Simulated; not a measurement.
**Sb2S3: Field gradients at the nuclei**

The cell is a Materials Project structure (computed, not necessarily an observed phase), atoms as given.

```xyz
20
Lattice="11.8001 0.0000 0.0000 0.0000 3.8447 0.0000 0.0000 0.0000 11.3671" Properties=species:S:1:pos:R:3 pbc="T T T"
Sb   10.1168    2.8835    5.2924
Sb    1.6833    0.9612    6.0748
Sb    7.5833    0.9612   10.9759
Sb    4.2168    2.8835    0.3912
Sb   11.4100    0.9612    1.9675
Sb    0.3901    2.8835    9.3997
Sb    6.2901    2.8835    7.6510
Sb    5.5100    0.9612    3.7161
S    10.3360    2.8835    0.6987
S     1.4641    0.9612   10.6684
S     7.3641    0.9612    6.3823
S     4.4360    2.8835    4.9848
S     0.5728    2.8835    4.3108
S    11.2273    0.9612    7.0564
S     5.3273    0.9612    9.9944
S     6.4729    2.8835    1.3728
S     3.5430    0.9612    2.1432
S     8.2571    2.8835    9.2239
S     2.3571    2.8835    7.8268
S     9.4430    0.9612    3.5403
```

Sites (sets of like atoms) are named by element and the number of their first atom in this list.

Method: Kohn–Sham DFT, r2SCAN, plane waves and PAW, scalar-relativistic, 500 eV cutoff, Γ-centred 3×7×3 k-points, Fermi–Dirac smearing 0.02 eV.

C_Q = eQV_zz/h, which is 24.18 MHz for Q = 1 b and V_zz = 10²¹ V/m²; η = (V_xx − V_yy)/V_zz. Directions are in the Cartesian axes of the cell vectors above, for the atom listed; none is given where the gradient is under 0.02 or η is above 0.95.

Q: Which values are expected at the nuclei?

A: 

| site | first atom | first shell | V_zz (10²¹ V/m²) | η | direction of V_zz (x, y, z) |
| --- | --- | --- | --- | --- | --- |
| Sb1 | 1 | 3 S at 2.46–2.69 Å; also 2 S at 2.84 Å | -21.8 | 0.05 | 0.82 0.00 -0.57 |
| Sb5 | 5 | 3 S at 2.52–2.54 Å; also 3 S at 3.18–3.25 Å | -19.22 | 0.32 | 0.99 0.00 0.11 |
| S9 | 9 | 2 Sb at 2.54 Å, angle 98°; also 1 Sb at 3.25 Å | -14.18 | 0.45 | 0.77 0.00 -0.63 |
| S13 | 13 | 1 Sb at 2.46 Å; also 4 Sb at 2.84–3.18 Å | 7.70 | 0.60 | 0.98 0.00 -0.21 |
| S17 | 17 | 3 Sb at 2.52–2.69 Å | 5.95 | 0.73 | 0.49 0.00 0.87 |

At Sb1 V_zz points along its shortest bond, to S (within 12°). At Sb5 V_zz stands upright on the plane through its three neighbours (within 12°). At S9 V_zz stands upright on the plane of its two bonds (within 1°).

Without spin–orbit coupling (the program notes it for Sb) the gradients can shift by some per cent, and by up to a factor of two, as the program warns. With these PAW files V_zz is typically within 2 to 3 % of all-electron values, but misses above 10 % occur on Sb.

Cost: a run of the calculation behind this (20 atoms in its input) needed 2.7 min of wall time on one thread of Arm Neoverse V2. Launch command: `dft run input.yaml --threads 1 --pin off --max-ram 2560MiB --backend cpu --events-out ev --progress --plain --runs-dir out`. The host was shared, and the program was a development build.
